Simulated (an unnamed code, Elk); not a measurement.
# Band structure of AgI

```
Ag I
1.0
     4.58000    0.00000    0.00000
     0.00000    4.58000    0.00000
     0.00000    0.00000    6.00000
Ag I
2 2
Direct
  0.00000 0.00000 0.00000
  0.50000 0.50000 0.00000
  0.50000 0.00000 0.30000
  0.00000 0.50000 0.70000
```

Atoms are numbered in the order listed.

The cell is COD entry 1509387, as deposited and not checked against the literature; nothing was relaxed.

Spin–orbit coupling is left out, though it moves levels of the heavy atoms by tenths of an eV or more.

All numbers below come from DFT, PBE, all-electron APW+lo, Dirac cores, scalar-relativistic bands in Elk 11.2.3 with local patches.

Settings: a Γ-centred 5×5×4 k mesh, Fermi–Dirac smearing of 0.0136 eV, R·Kmax = 8 on the mean sphere radius, lmax = 10, no spin polarisation; the unnamed code's LAPW agrees with Elk's plain run of this crystal within 0.15 eV in the gap (where the two part, Elk's levels and gaps are left out).

Points in fractions of the reciprocal vectors of this cell: Γ (0, 0, 0), X (0, 0.5, 0), M (0.5, 0.5, 0), Z (0, 0, 0.5), R (0, 0.5, 0.5), A (0.5, 0.5, 0.5). The path joins them by straight lines in the order Γ–X–M–Γ–Z–R–A–Z–X; legs that retrace an earlier one aren't tabulated. Energies are in eV from the top of the valence band.

Question: Is there a gap, and where are the band edges?

Answer: 1.29 eV, direct at Γ.

Question: List the levels between -14 and 8 eV at the symmetry points.

Answer: 
Γ: -12.74, -12.11, -4.71, -4.14, -4.10 (×2), -3.91, -3.44 (×2), -2.89, -2.66, -2.64, -2.25, -1.87 (×2), -0.74, 0.00 (×2), 1.29, 3.38, 4.12, 5.27 (×2), 6.27
X: -12.33 (×2), -4.22 (×2), -3.87 (×2), -3.42 (×2), -3.20 (×2), -3.10 (×2), -3.01 (×2), -1.42 (×2), -0.77 (×2), 3.64 (×2), 4.93 (×2), 7.24 (×2), 7.57 (×2)
M: -12.23 (×2), -4.63 (×2), -3.76 (×2), -3.50 (×2), -3.44 (×2), -2.85 (×2), -1.94 (×2), -1.82 (×2), -1.59 (×2), 3.26 (×2), 3.32 (×2)
Z: -12.54, -12.32, -4.58, -4.37, -4.25 (×2), -3.90, -3.31 (×2), -2.87, -2.66, -2.66, -2.25, -1.30 (×2), -1.12, -0.73 (×2), 3.26, 3.86, 4.05, 4.68, 5.88 (×2), 6.83
R: -12.32 (×2), -4.24 (×2), -3.88 (×2), -3.72 (×2), -3.20 (×2), -3.12 (×2), -3.06 (×2), -0.67 (×2), -0.57 (×2), 2.45 (×2), 6.05 (×2), 6.17 (×2)
A: -12.23 (×2), -4.28 (×2), -3.74 (×2), -3.59 (×2), -3.35 (×2), -2.85 (×2), -2.50 (×2), -2.30 (×2), -1.62 (×2), 4.53 (×2), 5.12 (×2), 7.27 (×2), 7.59 (×2)

Question: What is the character of the state at the top of the valence band on the path?

Answer: I p 53 %, Ag d 26 % inside the spheres, with 20 % between them (or in higher l).

Question: What is the character of the state at the bottom of the conduction band on the path?

Answer: Ag s 19 %, I p 14 %, I s 13 % inside the spheres, with 54 % between them (or in higher l).

Kohn–Sham gaps of semilocal functionals usually fall short of measured ones.

Wall time of the runs with 4 atoms in the input: unnamed code, 39 s on one thread of Intel Xeon 6975P-C (Granite Rapids). Some hosts were shared with other jobs. The unnamed code was a development build.
